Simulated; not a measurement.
## Notes on ScCuO2

```
CELL_PARAMETERS angstrom
3.20389 0.00000 0.00000
-1.60194 2.77465 0.00000
0.00000 0.00000 11.32950
ATOMIC_POSITIONS crystal
Cu 0.33330 0.66670 0.25000
Cu 0.66660 0.33330 0.75000
Sc 0.00000 0.00000 0.00000
Sc 0.00000 0.00000 0.50000
O 0.33330 0.66670 0.08969
O 0.66660 0.33330 0.58969
O 0.33330 0.66670 0.41031
O 0.66670 0.33340 0.91031
```

Single point with PBEsol, no spin polarisation. Cutoff 420 eV, PAW datasets, 9×9×3 Γ-centred k mesh, fermi-dirac filling (width 0.1 eV).

What is the character of the valence top and the conduction bottom?

Within 0.7 eV of the edges, the states project mainly on Cu d (74 %) and O p (18 %) below the gap and on Sc d (49 %) and Cu s (15 %) above it.

Is it stable against the elements?

-2.41 eV an atom against the elements' usual phases (free molecules for gases, crystals otherwise, with no correction for O₂ or N₂), so it is bound against them; other compounds may still compete. Relaxing would lower it.

What do density and ELF say about some of the short contacts?

Cu–O at 1.82 Å: least valence density 0.88 e/Å³ and ELF 0.25 there. Sc–O at 2.11 Å: least valence density 0.50 e/Å³ and ELF 0.16 there. These are pseudo-fields; inside the PAW spheres they differ from the all-electron ones.

Metal or insulator? Give the gap.

The gap is 2.32 eV, direct at the points sampled. A semilocal functional usually gives too small a gap.

Are the atoms at rest?

Nearly at rest: the largest force is 0.019 eV/Å.

Origin: a database entry at a rescaled volume.

The run behind this (8 atoms in its input) took 51 s (wall time) on one thread (processor not recorded). The program was a development build.
